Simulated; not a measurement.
Runs of the program on SiO2. It takes space group P3_221 (No. 154, trigonal). Conventional cell: a = 4.917 Å, b = 4.917 Å, c = 5.432 Å, α = 90.00°, β = 90.00°, γ = 120.00°. Around Si (site symmetry 2) lie 4 O at 1.61 to 1.62 Å. O (site symmetry 1) has 2 Si at 1.61 to 1.62 Å as nearest neighbours. The cell comes from a database or a generator and needn't be the stable form of this composition.

```csv
level,cutoff (eV),gap on the mesh (eV),pressure (GPa),relaxed volume (Å³/atom)
PBE,420,5.68,0.0,13.36
PBEsol,420,5.72,0.0,12.82
r2SCAN,500,(b),0.0,(c)
LDA,420,(a),0.0,12.24
```

Alike in all rows: task relaxation of cell and atoms; potentials or basis built-in PAW; no spin polarisation; cell relaxed; k mesh 6 × 6 × 5; smearing fermi-dirac 0.05 eV.

Question: Estimate the missing entries.

Answer: (a) 5.82; (b) 6.59; (c) 12.64.

Caveats: odd divisions of the mesh miss points on the zone boundary, where band edges often lie, so the gap on the mesh can be too wide; the plane-wave basis is chosen anew once the cell has moved, so the energies of steps on either side of that aren't comparable; the PAW data sets come from PBE, with cores solved anew for the run's functional, which leaves a small shift of forces and pressure (some runs).

A k mesh can miss the band edges.

Wall times with 9 atoms in the input: PBEsol cell relaxation, 16 s; LDA cell relaxation, 18 s; r2SCAN cell relaxation, 18 s; PBE cell relaxation, 24 s. They ran on 4 threads of AMD EPYC 7R13 (Zen 3). The times give a sense of scale, and aren't a controlled comparison. The hosts were shared, so the times are rough. The program was a development build.
